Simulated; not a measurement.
The system is Fe2B.

```
Fe B
1.0
    -2.54950    2.54950    2.12000
     2.54950   -2.54950    2.12000
     2.54950    2.54950   -2.12000
Fe B
4 2
Direct
  0.66700 0.83300 0.50000
  0.83300 0.33300 0.16600
  0.33300 0.16700 0.50000
  0.16700 0.66700 0.83400
  0.25000 0.25000 0.00000
  0.75000 0.75000 0.00000
```

Alike in all runs: program unnamed; functional PBEsol; potentials or basis built-in PAW; cutoff 420 eV (not typed: the program's choice for these potentials); k mesh 8 × 8 × 8; occupations fermi-dirac, width 0.05 eV.

Starts and where they ended:

| start | free energy over the lowest (meV/atom) | net moment (μB) | site or absolute moments (μB) | gap |
| --- | --- | --- | --- | --- |
| collinear spin, antiferromagnetic start of up to 3 μB | 103.2 | 0.00 | Fe +1.51, -1.51; B +0.00 | none (metal or under the smearing width) |
| collinear spin, ferrimagnetic start of up to 3 μB | 0.0 | 7.38 | Fe +1.89; B -0.12 | none (metal or under the smearing width) |
| collinear spin, ferromagnetic start of up to 3 μB | 0.0 | 7.38 | Fe +1.89; B -0.12 | none (metal or under the smearing width) |
| collinear spin, random start of up to 2.89 μB | 0.0 | -7.38 | Fe -1.89; B +0.12 | none (metal or under the smearing width) |
| no spin polarisation | 136.7 | - | - | none (metal or under the smearing width) |
| collinear spin, ferromagnetic start of up to 4.5 μB | 0.0 | 7.38 | Fe +1.89; B -0.12 | none (metal or under the smearing width) |

The spin-polarised runs without a constraint all converged, yet they end up to 103 meV/atom apart: a converged run can sit in a state that isn't the lowest. Allowing spin polarisation gains 137 meV/atom. A still lower state may exist.

Caveats: the cell is far from rest, so the order of the states can change on relaxing; the starting moments weren't kept (some runs); the magnetic or orbital state may not be the lowest (some runs).

Cost: 6 timed runs behind this (PBEsol single point; inputs of 6 atoms) took 2 to 71 s of wall time each (median 13 s), on 2 threads of Intel Xeon 6975P-C (Granite Rapids). Launch command: `dft run input.yaml --threads 2 --pin off --max-ram 5632MiB --backend cpu --events-out ev --progress --plain --runs-dir out`. The hosts were shared, so the times are rough. The program was a development build.
